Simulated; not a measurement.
The system is CSO.

```
S O C
1.0
     3.29399    1.90179    2.02352
    -3.29399    1.90179    2.02352
     0.00000   -3.80357    2.02352
S O C
1 1 1
Direct
  0.54100 0.54100 0.54100
  0.99149 0.99149 0.99149
  0.79770 0.79770 0.79770
```

The cell comes from a database or a generator and needn't be the stable form of this composition.

Base run:

| Item | Value |
| --- | --- |
| Program | unnamed code |
| Functional | PBEsol |
| Potentials or basis | all-electron LAPW, scalar-relativistic |
| Cutoff | 788 eV (chosen from the basis error) |
| Basis error allowed | 0.002 eV/atom |
| k mesh | 7 × 7 × 7 |
| Occupations | fermi-dirac, width 0.05 eV |
| Spin | no spin polarisation |

Its results: band gap on the k mesh 4.91 eV, indirect (least direct gap 5.04 eV); pressure -0.7 GPa; largest force 0.989 eV/Å.

Problem. The run is repeated on the same cell with these changes: functional from PBEsol to r2SCAN. What comes out?

Solution. Band gap on the k mesh 5.37 eV, indirect (least direct gap 5.50 eV); pressure -1.8 GPa; largest force 1.622 eV/Å.

r2SCAN gives the wider gap, since meta-GGAs in the generalised Kohn-Sham scheme recover part of the derivative discontinuity.

Caveats: forces of over 1 eV/Å show positions far from the minimum, so gaps and moduli don't describe the material at rest (some runs).

A k mesh can miss the band edges.

Wall time of the runs with 3 atoms in the input: PBEsol band structure, 69 s; r2SCAN band structure, 74 s. They ran on 2 threads of Arm Neoverse V2. Launch command: `dft run input.yaml --threads 2 --pin off --max-ram 8192MiB --backend cpu --events-out ev --progress --plain --runs-dir out`. Each time covers all that its run computed. The hosts were shared, and the program was a development build.
